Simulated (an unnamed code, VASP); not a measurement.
One calculation of CoPdO2, two programs

```
Co Pd O
1.0
     1.41530    0.81712    5.91533
    -1.41530    0.81712    5.91533
     0.00000   -1.63425    5.91533
Co Pd O
1 1 2
Direct
  0.50000 0.50000 0.50000
  0.00000 0.00000 0.00000
  0.88746 0.88746 0.88746
  0.11254 0.11254 0.11254
```

Alike in both runs: functional PBE; k mesh 8 × 8 × 8; occupations methfessel-paxton of order 1, width 0.2 eV; no spin polarisation.

The unnamed code relaxed the structure, and its values are those at the end. VASP's run is a single point on that final structure, the one shown.

```csv
,VASP,unnamed code
version,VASP 6.6.1,unnamed code
potentials or method,"VASP PAW PBE potentials, release 64 (Co, Pd, O)","scalar-relativistic, plane waves, PAW"
plane-wave cutoff (eV),520,420
valence electrons in the cell,31,47
```

The unnamed code gave:

```
gap on the k mesh at the Fermi level (eV) : none
pressure (GPa)                            : 6.0
rms of the force components (eV/Å)        : 0.000
```

Question: What did VASP give for the same quantities?

Answer: gap on the k mesh at the Fermi level (eV): none; pressure (GPa): 6.0; rms of the force components (eV/Å): 0.021.

A gap of «none» marks a metal or a gap that the smearing closes. The two sets of potentials don't hold the same shells in valence. The unnamed code warned: «stress_scf_threshold_loose».

Caveats: an odd number of electrons without spin polarisation forces a metal; a magnetic or distorted state may lie lower; the run has no spin polarisation; semilocal functionals often make such compounds metallic where correlation or magnetic order opens a gap, which also shifts bond lengths. Spin polarisation is off, so any magnetic state and its effect on volume and gap are missing.

Time and hardware:

|  | unnamed code | VASP |
| --- | --- | --- |
| wall time | 2.3 s | not given |
| run on | 8 threads | 1 core |
| processor | Intel Xeon Platinum 8488C (Sapphire Rapids) | AMD EPYC 9R45 (Zen 5) |
| launch command | `dft run input.yaml --threads 8 --pin off --max-ram 40960MiB --backend cpu --events-out ev --progress --plain --runs-dir out` | `mpirun -np 1 vasp_std > vasp.out` |

Each run was timed once on a host shared with other jobs, which can slow it. The unnamed code's time covers its whole relaxation, of 3 steps. The unnamed code was a development build. These times show the scale of the cost.
